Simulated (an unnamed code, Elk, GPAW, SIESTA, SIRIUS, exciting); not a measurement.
TiRh: 7 runs at one level of theory

```xyz
2
Lattice="3.1152 0.0000 0.0000 0.0000 3.1152 0.0000 0.0000 0.0000 3.1152" Properties=species:S:1:pos:R:3 pbc="T T T"
Rh    0.0000    0.0000    0.0000
Ti    1.5576    1.5576    1.5576
```

The cell comes from a database or a generator and needn't be the stable form of this composition.

Alike in all runs: task equation of state; functional PBEsol; k mesh 9 × 9 × 9; occupations fermi-dirac, width 0.05 eV; no spin polarisation; no spin-orbit coupling.

| program and potentials | plane-wave cutoff (eV) | notes | equilibrium volume (Å³/atom) | bulk modulus (GPa) |
| --- | --- | --- | --- | --- |
| GPAW, PAW data sets generated for this functional | 600 | - | 14.60 | 206.2 |
| Elk, all-electron APW+lo, large basis | - | - | 14.49 | 207.3 |
| SIRIUS, all-electron FP-LAPW, apw+lo standard | - | - | 14.48 | 204.6 |
| SIRIUS, PseudoDojo 0.4.1 PBEsol standard (scalar relativistic) | 1202 | - | 14.50 | 207.6 |
| SIESTA, files PseudoDojo sr-pbesol-0.4.1-standard, DZP (energy shift 0.003 Ry; two zetas on semicore shells) | - | atomic basis | 14.56 | 212.8 |
| exciting, all-electron LAPW+lo, shipped species files, valence relativity iora* | - | - | ? | ? |
| unnamed code, all-electron LAPW, scalar-relativistic | - | - | 14.49 | 207.5 |

Task: Estimate from the other rows what the run with exciting, all-electron LAPW+lo, shipped species files, valence relativity iora* gave.

Result: Equilibrium volume 14.51 Å³/atom; bulk modulus 206.3 GPa. The other rows, which needn't bracket it: equilibrium volume 14.48 to 14.60; bulk modulus 204.6 to 212.8.

Wall-clock times with 2 atoms in the input, where recorded: PBEsol equation of state in the unnamed code, 87 s on one thread, on Arm Neoverse V1 or Arm Neoverse V2. The hosts were shared, so the times are rough. The unnamed code was a development build.
